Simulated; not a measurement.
TaBiO₄: Field gradients at the nuclei

The cell is an entry of the Crystallography Open Database (COD) whose atoms were relaxed with PBE, the cell held.

Space group Pnna (No. 52); a = 5.6384, b = 11.7730, c = 4.9608 Å.

```csv
site,Wyckoff,site symmetry,x,y,z
Ta,4d,2..,0.3622,0.2500,0.2500
Bi,4c,..2,0.2500,0.0000,0.7294
O9,8e,1,0.5845,0.9017,0.5847
O17,8e,1,0.1402,0.3073,0.5058
```

One atom of each set is listed.

Method: Kohn–Sham DFT, PBE, plane waves and PAW, scalar-relativistic, 420 eV cutoff, Γ-centred 4×2×5 k-points, Fermi–Dirac smearing 0.02 eV.

C_Q = eQV_zz/h, which is 24.18 MHz for Q = 1 b and V_zz = 10²¹ V/m²; η = (V_xx − V_yy)/V_zz.

¹⁸¹Ta: I = 7/2, Q = 3170 mb; ²⁰⁹Bi: I = 9/2, Q = -516.0 mb; ¹⁷O: I = 5/2, Q = -25.58 mb. Quadrupole moments are those of Pyykkö's year-2017 table.

```csv
site,atoms,first shell,V_zz (10²¹ V/m²),η,C_Q (MHz)
Ta,4,6 O at 1.91–2.09 Å,-7.51,0.27,-576
Bi,4,6 O at 2.15–2.69 Å,-39.7,0.17,495
O9,8,"1 Ta at 1.99 Å, 2 Bi at 2.15–2.33 Å",5.41,0.95,-3.34
O17,8,"2 Ta at 1.91–2.09 Å, angle 140°; also 1 Bi at 2.69 Å",1.27,1.00,-0.788
```

At this cell the principal stresses reach 5 GPa in size with PBE, which can matter for small gradients. Spin–orbit coupling is left out, which by the program's warning shifts gradients at and beside heavy atoms such as Bi by some per cent, and by up to a factor of two. With these PAW files V_zz is typically within 2 to 3 % of all-electron values, but misses above 10 % occur on Ta. Where η is near 1 the sign of V_zz means little.

Time and hardware: the run behind this (24 atoms in its input) took 6.3 min of wall time on one thread of Arm Neoverse V1, with a peak memory of 1 GiB. Launch command: `dft run input.yaml --threads 1 --pin off --max-ram 3072MiB --backend cpu --events-out ev --progress --plain --runs-dir out`. The host was shared, so the time is rough. The program was a development build.
